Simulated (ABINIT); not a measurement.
BaO in ABINIT: the effect of exchange share

BaO:

```
Ba O
1.0
     0.00000    2.75000    2.75000
     2.75000    0.00000    2.75000
     2.75000    2.75000    0.00000
Ba O
1 1
Direct
  0.00000 0.00000 0.00000
  0.50000 0.50000 0.50000
```

Alike in all runs:

```yaml
Program: ABINIT 10.8.3 (patched build)
Task: single point
Functional: PBE0
Potentials_or_basis: SPMS NC PBE v1.0
Cutoff: 952 eV
k_mesh: 3 × 3 × 3
Occupations: fermi-dirac, width 0.05 eV
Spin: no spin polarisation
Share_of_exact_exchange: 0.5
Most_SCF_steps: 60
```

Q: One run gave: gap on the mesh 3.88 eV. Which exchange share did it use?
A. 0.25
B. 0.5
C. 0.15
D. 0.05

A: C.

```csv
exchange share,gap on the mesh (eV)
0.25,4.71
0.05,3.06
0.15,3.88
0.5,6.83
```

Caveats: all runs use coarse meshes; exact exchange is summed on a coarse mesh, which widens gaps by tenths of an eV; spin-orbit coupling is left out, which moves the levels of the heavy elements; an odd mesh through Γ misses points on the zone boundary, where band edges often lie.

Runs at the PBE level aren't shown here.

Timing: 4 timed runs behind this (PBE0 single point; inputs of 2 atoms) took 3 to 9.9 min of wall time each, on 4 MPI ranks of Arm Neoverse N1. Launch command: `mpirun --bind-to none -np 4 abinit run.abi > log 2>&1`. The hosts were shared, so the times are rough.
